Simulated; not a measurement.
# Al2Ru (101): surface energy and levels, part 2 of 2

Aim: for Al2Ru, compute energy, relaxation and work function or band edges of the (101) face.

DFT PBE, scalar-relativistic, plane waves, PAW.

## 4. All atoms of the slab relaxed

Contents of input.yaml:

```yaml
crystal:
  lattice:
    - [3.149713419, 0.0, 0.0]
    - [-1.5748567095, 4.5204365598, 0.0]
    - [0.0, 0.0, 25.8685793713]
  atoms:
    - { symbol: Al, position: [0.4206704652, 0.8413409304, 0.289927015] }
    - { symbol: Ru, position: [0.1213727893, 0.2427455786, 0.3288046181] }
    - { symbol: Al, position: [0.8220751134, 0.6441502268, 0.3676822212] }
    - { symbol: Al, position: [0.5420432545, 0.084086509, 0.4040572696] }
    - { symbol: Ru, position: [0.2427455786, 0.4854911572, 0.4429348727] }
    - { symbol: Al, position: [0.9434479027, 0.8868958054, 0.4818124758] }
    - { symbol: Al, position: [0.6634160438, 0.3268320876, 0.5181875242] }
    - { symbol: Ru, position: [0.3641183679, 0.7282367358, 0.5570651273] }
    - { symbol: Al, position: [0.064820692, 0.129641384, 0.5959427304] }
    - { symbol: Al, position: [0.7847888331, 0.5695776662, 0.6323177788] }
    - { symbol: Ru, position: [0.4854911572, 0.9709823144, 0.6711953819] }
    - { symbol: Al, position: [0.1861934813, 0.3723869626, 0.710072985] }
basis:
  ecutwfc: 420
kpoints:
  mp_grid: { grid: [12, 8, 1] }
hamiltonian:
  xc: pbe
scf:
  occupations: { method: gaussian, width: 0.1 }
output:
  forces: true
  eigenvalues: true
  write_density: true
  write_potential: true
  elf: true
  volumetric_format: npy
relax:
  adjacent_minimum: "off"
  f_tol: 0.02
  max_steps: 60
efield:
  axis: 3
  dipole_correction: true
  ramp_width: 0.04
```

Started as:

```sh
$ dft run input.yaml --threads 1 --pin off --max-ram 2560MiB --backend cpu --events-out ev --progress --plain --runs-dir out
```

Standard output:

```text
Warning: crystal.symmetry: narrowed to the stabiliser of the k-point mesh — unitary ops 2 → 1; excluded 1 operation that carries a point of the 12×8×1 mesh (shift [0, 0, 0]) off the mesh (the run samples exactly the mesh kpoints.mp_grid names, as under crystal.symmetry.detect: false, and its converged state has the mesh's symmetry, not the crystal's; ε∞, the Born charges and the force constants of a linear response (`dielectric:` by the response, `phonons.method: dfpt`) are averaged over those of the crystal's operations that the state keeps within a tolerance, where `mesh_tensors`, `unaveraged_element` or `gamma_mean_max_change_ev_ang2` stands beside them; a row that `dielectric.field_direction` solves alone is averaged likewise, with nothing beside; a Γ-centred mesh of equal divisions is mapped onto itself by every operation and keeps the whole group, as does a half-shifted one under kpoints.further_shifts: images)
Warning: RAYON_NUM_THREADS=1 ignored (pool sized by the plan → 1); use --threads N
Engine: dft, x86_64-unknown-linux-gnu
Pseudopotentials: kind: paw
Pseudopotential: Al, paw, valence charge 3, recommended cutoff 420 eV (normal), Al.paw
Pseudopotential: Ru, paw, valence charge 16, recommended cutoff 420 eV (normal), Ru.paw
Functional definition: PBE
  parameter kappa = 0.804
  parameter beta = 0.06672455060314922
  exchange = pbe_x(kappa = kappa, mu = beta*pi^2/3)
  correlation = pbe_c(beta = beta)
Crystal: 12 atoms, lattice volume = 368.319 Å³
Basis set: ecut = 420 eV, 7121 PW (Γ), exchange–correlation on 48×64×360 points (8 copies of the dense FFT grid, shifted against one another)
Bands: 56, of which v1, the nominal top of the filled ones, is band 44 counted from 1 (43 counted from 0)
Symmetry: 1 space group operations
k-points: 50 of 96 (time reversal used)
Non-local potential: Al, projectors of the file, l = 0: 2, l = 1: 2, l = 2: 1
Non-local potential: Ru, projectors of the file, l = 0: 3, l = 1: 2, l = 2: 2, l = 3: 1
PAW form: soft (Blöchl's): semilocal exchange-correlation on the pseudo side does not see the compensation charge
PAW one-centre angular grid: Al, 110 points (default); XC on 64 Gauss nodes
PAW one-centre angular grid: Ru, 590 points (default); XC on 64 Gauss nodes
Initial density: superposition of atomic densities (neutral atoms: chi_scale 0, normalization atom), corrected by the library's trained network
Initial wavefunctions: pseudopotential atomic-orbital guess
Functional: x = pbe(κ = 0.804, μ = 0.2195149727645171), c = pbe(β = 0.06672455060314922)
SCF iter   1: F=—  HF=-27818.670529 eV  |F-HF|=—  |Δ(HF+E_count)|=         —  Δρ=4.21e-3  dr2=2.55e-1  ethr=1.77e-3  p=0.000 e·Å  D=1.06e-13 V/Å  ΔV_dip=-0.00 eV  dr2_dipole=6.12e-7  V_vac-E_F(+/−)=4.36/4.36 eV  ⟨swp⟩=9.3  Hψ=14166  notcnv=0  defer=26
efield: sawtooth ramp at fractional position 0.9800 (placed from the atoms, in the widest stretch of the axis that holds none; the zero of the levels goes with the place), width 0.0400; the density the first Hamiltonian is built on has a dipole p = 0.000 e·Å; the dipole correction subtracts the counter field D = 1.06e-13 V/Å, which shifts the + side's vacuum level by -0.00 eV against the − side's; the planar-averaged density in the ramp window peaks in size at 3.1e-5 e/Å³
preconditioner: auto → LDOS  [metal: Δε(μ)=0.017 eV  Ē_g=5.661 eV  σ=0.100 eV  W_gap=0.10  n_scr=54 (ndim 8)  ℏωp=14.5 eV  f_vac=0.451  D(μ)=5.04/eV (n_scr^D=26)  β→1.0]
SCF iter   2: F=—  HF=-27818.661255 eV  |F-HF|=—  |Δ(HF+E_count)|=   9.27e-3  Δρ=2.52e-3  dr2=5.36e-2  ethr=2.89e-4  p=-0.000 e·Å  D=-1.55e-5 V/Å  ΔV_dip=0.00 eV  dr2_dipole=3.01e-7  V_vac-E_F(+/−)=4.30/4.30 eV  ⟨swp⟩=2.0  Hψ=3867  notcnv=0  defer=191
SCF iter   3: F=—  HF=-27818.657168 eV  |F-HF|=—  |Δ(HF+E_count)|=   4.09e-3  Δρ=1.04e-3  dr2=9.11e-3  ethr=6.09e-5  p=0.000 e·Å  D=2.07e-6 V/Å  ΔV_dip=-0.00 eV  dr2_dipole=2.74e-7  V_vac-E_F(+/−)=4.31/4.31 eV  ⟨swp⟩=2.0  Hψ=3647  notcnv=0  defer=191
SCF iter   4: F=—  HF=-27818.656307 eV  |F-HF|=—  |Δ(HF+E_count)|=   8.61e-4  Δρ=1.66e-4  dr2=2.63e-4  ethr=1.04e-5  p=-0.000 e·Å  D=-3.04e-7 V/Å  ΔV_dip=0.00 eV  dr2_dipole=2.90e-8  V_vac-E_F(+/−)=4.31/4.31 eV  ⟨swp⟩=2.0  Hψ=3732  notcnv=0  defer=145
SCF iter   5: F=—  HF=-27818.656312 eV  |F-HF|=—  |Δ(HF+E_count)|=   4.80e-6  Δρ=7.22e-5  dr2=3.15e-5  ethr=2.99e-7  p=-0.000 e·Å  D=-6.95e-7 V/Å  ΔV_dip=0.00 eV  dr2_dipole=2.76e-10  V_vac-E_F(+/−)=4.31/4.31 eV  ⟨swp⟩=3.0  Hψ=5176  notcnv=0  defer=144
iter 6 did not close the SCF: its close was put off until two iterations running show no level that it waits for move by more than its bar (scf_convergence_deferred on its scf_iter line)
SCF iter   6: F=-27818.656314 eV  HF=-27818.656314 eV  |F-HF|=3.15e-7  |Δ(HF+E_count)|=   1.78e-6  Δρ=2.32e-5  dr2=3.32e-6  ethr=1.14e-8  p=-0.000 e·Å  D=-5.42e-7 V/Å  ΔV_dip=0.00 eV  dr2_dipole=6.26e-11  V_vac-E_F(+/−)=4.31/4.31 eV  ⟨swp⟩=25.2  Hψ=32832  notcnv=0
iter 7 did not close the SCF: its close was put off until two iterations running show no level that it waits for move by more than its bar (scf_convergence_deferred on its scf_iter line)
SCF iter   7: F=-27818.656316 eV  HF=-27818.656316 eV  |F-HF|=3.62e-7  |Δ(HF+E_count)|=   2.07e-6  Δρ=1.13e-5  dr2=9.08e-7  ethr=3.77e-9  p=-0.000 e·Å  D=-2.90e-7 V/Å  ΔV_dip=0.00 eV  dr2_dipole=4.30e-12  V_vac-E_F(+/−)=4.31/4.31 eV  ⟨swp⟩=13.5  Hψ=24763  notcnv=0
SCF iter   8: F=-27818.656316 eV  HF=-27818.656316 eV  |F-HF|=1.13e-7  |Δ(HF+E_count)|=   7.43e-8  Δρ=3.86e-6  dr2=6.06e-8  ethr=1.03e-9  p=-0.000 e·Å  D=-2.07e-7 V/Å  ΔV_dip=0.00 eV  dr2_dipole=2.63e-11  V_vac-E_F(+/−)=4.31/4.31 eV  ⟨swp⟩=11.1  Hψ=23009  notcnv=0
SCF 1 converged in 8 iterations: F = -27818.656316 eV  dr2 = 6.06e-8
relax step   1: F+E_penalty+E_count = -27818.65631622 eV  Δ(F+E_penalty+E_count) = +0.000e0 eV  max|allowed force component| = 6.146e-1 eV/Å  Δτ_max = 0.0000 Å  (8 SCF iters, dr2 threshold 1.00e-5 eV, accepted)
[... 12 lines left out ...]
relax step   2: F+E_penalty+E_count = -27818.77206541 eV  Δ(F+E_penalty+E_count) = -1.157e-1 eV  max|allowed force component| = 1.038e-1 eV/Å  Δτ_max = 0.0759 Å  (6 SCF iters, dr2 threshold 2.36e-5 eV, accepted)
[... 9 lines left out ...]
relax step   3: F+E_penalty+E_count = -27818.77589989 eV  Δ(F+E_penalty+E_count) = -3.834e-3 eV  max|allowed force component| = 4.415e-2 eV/Å  Δτ_max = 0.0266 Å  (6 SCF iters, dr2 threshold 6.73e-7 eV, accepted)
[... 10 lines left out ...]
relax step   4: F+E_penalty+E_count = -27818.77651435 eV  Δ(F+E_penalty+E_count) = -6.145e-4 eV  max|allowed force component| = 3.098e-2 eV/Å  Δτ_max = 0.0158 Å  (7 SCF iters, accepted)
[... 9 lines left out ...]
relax step   5: F+E_penalty+E_count = -27818.77671495 eV  Δ(F+E_penalty+E_count) = -2.006e-4 eV  max|allowed force component| = 4.484e-3 eV/Å  Δτ_max = 0.0045 Å  (6 SCF iters, accepted)
WARN: The output density's exchange-correlation potential varies sharply where the density is thin. Do not read a vacuum level from v_tot or v_xc, or from such a field of the output density. On a cell that repeats whose density bears no net charge and no dipole along the vacuum's axis use v_es (v_loc + v_h of the components); under efield.dipole_correction with no amplitude use v_es + v_field, which holds any external_charges[].barrier, or the levels of the report's work_function block, which leave it out; under a non-zero efield.amplitude the vacuum is tilted and has no level; on a cell that repeats and bears such a dipole with no correction it is tilted too, and efield.dipole_correction with no amplitude gives each side of its ramp a level where efield: is served; in a cell that repeats whose density bears a net charge (total_charge, or a fill off its count) it is curved and has none; of a slab under crystal.periodic whose density bears no net charge use v_es, which has a level on each side, short of where the two are joined; of another it falls or rises all the way out and has none; of a slab beside external_charges read slab_vacuum_level instead, which it has where they leave it neutral. The grid or the basis barely resolves most such structure, and the values can differ between equally converged runs; as a rule a tighter scf.convergence.dr2_threshold does not remove it. Where the density itself ripples (under the LDA too) a higher basis.ecutwfc lessens it. The files hold the spikes' plane waves up to the density's cutoff. Files: v_tot_of_output_density and the like, and their columns of v_z.tsv (output.write_potential); v_xc_of_output_density and the like, and their columns of v_comp_z.tsv (output.write_potential_components). Measured: with its Gaussian average of σ = 0.25 Å subtracted twice, the exchange-correlation potential is over 0.1 eV at 54 of the grid points where the equally averaged density (valence and model cores) is under 1e-3 e/Å³, and 0.245 eV at the most among them, at an averaged density of 2.2e-8 e/Å³. The input density's (outcome.potential() and, of a run that writes arrays, v_tot and v_xc) is over 0.1 eV, so measured, at 11 points of its own thin density, 0.119 eV at the most. See output.write_potential in the manual, Limitations
SCF converged after 6 iterations
Free energy (F): -27818.776715 eV
Harris-Foulkes:  -27818.776715 eV  (|F-HF|=7.14e-9)
Internal energy: -27818.752483 eV  (E = F + TS)
E sigma→0 (E₀):  -27818.764599 eV
Entropy (-TS):   -0.024232 eV (-2.019 meV/atom)
Fermi energy:    3.853484 eV
Dipole field:    D = 0.000000 V/Å  (p = 0.000000 e·Å, saw-weighted, corrected)
Work function:   Φ+ = 4.2857 eV   Φ− = 4.2857 eV
Levels:          The Fermi level and band energies are counted from a zero that moves with the ramp; work functions are not
--- Per-component energies (eV) ---
  E_band       = -1426.139373
  E_kinetic    = 2252.600261
  E_local      = -73187.755465  (includes V_loc(G=0)·N_el)
  E_nonlocal   = 1458.894861
  E_hartree    = 35081.307042
  E_xc         = -1082.589684
  E_vxc        = -1191.493389  (∫ρ·V_xc dr)
  E_paw        = -17585.519513  (= ΣΔE_a)
  E_vpaw       = -921.024016  (= ΣTr[D̂ρ^β])
  E_aug_tail   = -0.000719  (compensation charges beyond the density's cutoff)
  E_efield     = 0.000000  (sawtooth field / dipole correction)
  E_vefield    = 0.000000  (∫n·V_field dr)
  E_ewald      = 25244.310734
  E_smearing   = -0.024232  (= −TS)
  E_closure    = -0.000000  (closes the sum)
  Σ components = -27818.776715   (vs F -27818.776715, Δ=0.00e0)
--- Forces (eV/Å), atoms counted from 1 ---
  atom   1  Al    -0.00003321    -0.00171571    -0.00079197
  atom   2  Ru    -0.00034903     0.00222062     0.00448414
  atom   3  Al     0.00032426    -0.00139241     0.00002946
  atom   4  Al    -0.00018571    -0.00104505    -0.00160555
  atom   5  Ru     0.00030437     0.00167191    -0.00209135
  atom   6  Al     0.00002088     0.00037410     0.00073601
  atom   7  Al    -0.00002104    -0.00037334    -0.00073771
  atom   8  Ru    -0.00030449    -0.00167256     0.00209127
  atom   9  Al     0.00018515     0.00104579     0.00160523
  atom  10  Al    -0.00032448     0.00139412    -0.00002900
  atom  11  Ru     0.00035002    -0.00222217    -0.00448047
  atom  12  Al     0.00003275     0.00171627     0.00079147
  max |Σ_I F_I| component: 1.55e-6 eV/Å
--- Band table (eV; the first three rows and the last of 50) ---
  k-point 0: bands = ["-68.3901", "-68.3858", "-68.0058", "-68.0058", "-38.5021", "-38.4381", "-38.4182", "-38.4125", "-38.3366", "-38.3307", "-38.1245", "-38.1242", "-37.9872", "-37.9872", "-37.9665", "-37.9664", "-6.3606", "-5.6399", "-4.5330", "-3.2161", "-1.4868", "-1.0005", "-0.8512", "-0.0904", "0.0309", "0.1312", "0.5732", "0.8930", "1.0333", "1.1587", "1.4180", "1.6041", "1.8351", "2.2288", "2.2898", "2.3319", "2.3604", "2.5243", "2.7741", "2.7913", "2.8945", "3.2648", "3.3775", "3.3939", "3.5000", "4.9153", "5.3455", "6.2430", "6.7361", "7.0694", "7.2539", "7.4635", "7.4816", "7.8642", "8.0695", "8.3946"]
[... 3 lines left out ...]
--- Relaxed structure (5 steps of the walk, 5 accepted, 0 SCFs on fresh bases) ---
  F+E_penalty+E_count = -27818.77671495 eV   max|allowed force component| = 4.484e-3 eV/Å
  atoms:
    - { symbol: Al, position: [0.425770617020042, 0.850541768962197, 0.2925782022203947] }
    - { symbol: Ru, position: [0.11701829458331464, 0.233062493148116, 0.33005795431076884] }
    - { symbol: Al, position: [0.8161547521964936, 0.6317154264397641, 0.36674241747836556] }
    - { symbol: Al, position: [0.5413652658976047, 0.0823003911778359, 0.4026313283772719] }
    - { symbol: Ru, position: [0.24231845319293804, 0.4845547261372117, 0.44349719267083154] }
    - { symbol: Al, position: [0.943390490652759, 0.886824286082833, 0.4814955606803644] }
    - { symbol: Al, position: [0.663473373726231, 0.32690341820994195, 0.5185044401303044] }
    - { symbol: Ru, position: [0.3645454834371339, 0.7291731260702193, 0.5565028020678469] }
    - { symbol: Al, position: [0.06549869276387663, 0.13142751164078784, 0.5973686709557947] }
    - { symbol: Al, position: [0.7907091976065311, 0.5820124794832199, 0.6332575854429752] }
    - { symbol: Ru, position: [0.4898456787688223, 0.9806655145197213, 0.6699420386926758] }
    - { symbol: Al, position: [0.18109337915425344, 0.3631862161281528, 0.7074218069724068] }
```

Run time: 24 min. Hardware: 1 thread of Intel Xeon at 2.50GHz (Skylake/Cascade Lake), shared host; peak memory 1 GiB.

Step by step:

```
step  energy from step 1 (eV/cell)  largest force component (eV/Å)
   1                        0.0000                          0.6146
   2                       -0.1157                          0.1038
   3                       -0.1196                          0.0442
   4                       -0.1202                          0.0310
   5                       -0.1204                          0.0045
```

Step 1 is the start.

From the log: work function 4.29 eV.

Plane-averaged electrostatic potential energy of an electron across the slab, counted from the Fermi level:

(z (Å), V (eV)): (1.72, 4.29), (2.30, 4.29), (2.59, 4.29), (3.16, 4.29), (3.45, 4.28), (4.02, 4.28), (4.60, 4.27), (4.89, 4.25), (5.46, 4.13), (5.75, 3.98), (6.32, 3.07), (6.90, -0.05), (7.19, -1.52), (7.76, -4.86), (8.05, -9.39), (8.62, -13.59), (8.91, -11.49), (9.49, -5.01), (10.06, -5.75), (10.35, -4.74), (10.92, -8.67), (11.21, -12.08), (11.78, -11.99), (12.36, -5.08), (12.65, -5.17), (13.22, -5.17), (13.51, -5.08), (14.08, -11.99), (14.66, -12.08), (14.95, -8.67), (15.52, -4.74), (15.81, -5.75), (16.38, -5.01), (16.96, -11.49), (17.25, -13.59), (17.82, -9.39), (18.11, -4.86), (18.68, -1.52), (18.97, -0.05), (19.55, 3.07), (20.12, 3.98), (20.41, 4.13), (20.98, 4.25), (21.27, 4.27), (21.84, 4.28), (22.42, 4.28), (22.71, 4.29), (23.28, 4.29), (23.57, 4.29), (24.14, 4.29)

Axes a, b and c in the maps are those of this run's conventional cell (a, b, c = 9.041, 3.150, 25.869 Å).

Density in a lattice plane of the grid's cell (edges 9.04 and 25.87 Å, at 0.000 of the third edge), which holds Al and Ru.

Ten even steps from '0' (0.00 e/Å³) to '9' (9.57 e/Å³):
```
00000000
00000000
00000000
00000000
00000000
00002000
00006000
00000000
00090000
00000000
00900000
00000000
06000000
02000000
00000000
00000000
00000000
00000000
00000000
00000000
```
Columns run along the first of these edges and rows up along the second, over one cell in 8 and 20 even steps from the bottom left corner. Atoms in the plane (fractional): Al at (0.43, 0.29), Ru at (0.12, 0.33), Al at (0.82, 0.37), Al at (0.54, 0.40), Ru at (0.24, 0.44), Al at (0.94, 0.48), Al at (0.66, 0.52), Ru at (0.36, 0.56), Al at (0.07, 0.60), Al at (0.79, 0.63), Ru at (0.49, 0.67), Al at (0.18, 0.71).

ELF in the same plane.

Ten even steps from ' ' (0.00) to '@' (0.79):
```
                
                
                
  ::..          
==@@@@==::**::  
++..==--**++==--
++++==--%%==..**
  ..++::==--++**
++++--==--++**++
..++====**  ++--
**--==--++++++**
====::**  --**++
--##----++++==--
==**==..====--++
**::++@@@@--  --
      ..::      
                
                
                
                
```
Columns run along the first of these edges and rows up along the second, over one cell in 8 and 20 even steps from the bottom left corner. Atoms in the plane (fractional): Al at (0.43, 0.29), Ru at (0.12, 0.33), Al at (0.82, 0.37), Al at (0.54, 0.40), Ru at (0.24, 0.44), Al at (0.94, 0.48), Al at (0.66, 0.52), Ru at (0.36, 0.56), Al at (0.07, 0.60), Al at (0.79, 0.63), Ru at (0.49, 0.67), Al at (0.18, 0.71).

Both are smooth fields of the valence electrons: close to the nuclei they are not physical.

Outside the cores ELF peaks at 0.82 beside Al, off the lines to its neighbours, 1.0 Å from Al; 0.74 on the Al–Ru line, 1.0 Å from Al.

## 5. What the (101) slab gives

The surface energy is (E_slab − N·E_bulk) / 2A, with N = 12 atoms and A = 14.24 Å².

|  | as cut | relaxed |
| --- | --- | --- |
| surface energy, mean of both faces | 2.29 J/m² | 2.23 J/m² |
| work function | 4.31 eV | 4.29 eV |
| dipole along +c (e·Å/cell) | 0.000 | 0.000 |

How the layers moved (bottom to top):

| plane | atoms | spacing to the next, as cut (Å) | relaxed (Å) | change (%) | rumpling (Å) |
| --- | --- | --- | --- | --- | --- |
| 1 | Al | 1.006 | 0.970 | -3.6 | 0.000 |
| 2 | Ru | 1.006 | 0.949 | -5.6 | 0.000 |
| 3 | Al | 0.941 | 0.928 | -1.3 | 0.000 |
| 4 | Al | 1.006 | 1.057 | +5.1 | 0.000 |
| 5 | Ru | 1.006 | 0.983 | -2.3 | 0.000 |
| 6 | Al | 0.941 | 0.957 | +1.7 | 0.000 |
| 7 | Al | 1.006 | 0.983 | -2.3 | 0.000 |
| 8 | Ru | 1.006 | 1.057 | +5.1 | 0.000 |
| 9 | Al | 0.941 | 0.928 | -1.3 | 0.000 |
| 10 | Al | 1.006 | 0.949 | -5.6 | 0.000 |
| 11 | Ru | 1.006 | 0.970 | -3.6 | 0.000 |
| 12 | Al |  |  |  | 0.000 |

## 6. Outcome

This closing draws on all 2 parts.

| quantity | value |
| --- | --- |
| surface energy, (101), cut with Al on top | 2.23 J/m² |
| work function, (101), cut with Al on top | 4.29 eV |

The outermost spacing of (101) contracts by 3.6 %, and relaxation gains 0.068 J/m² a face. Another spacing, gap 10 from the bottom, changes more, by -5.6 %.
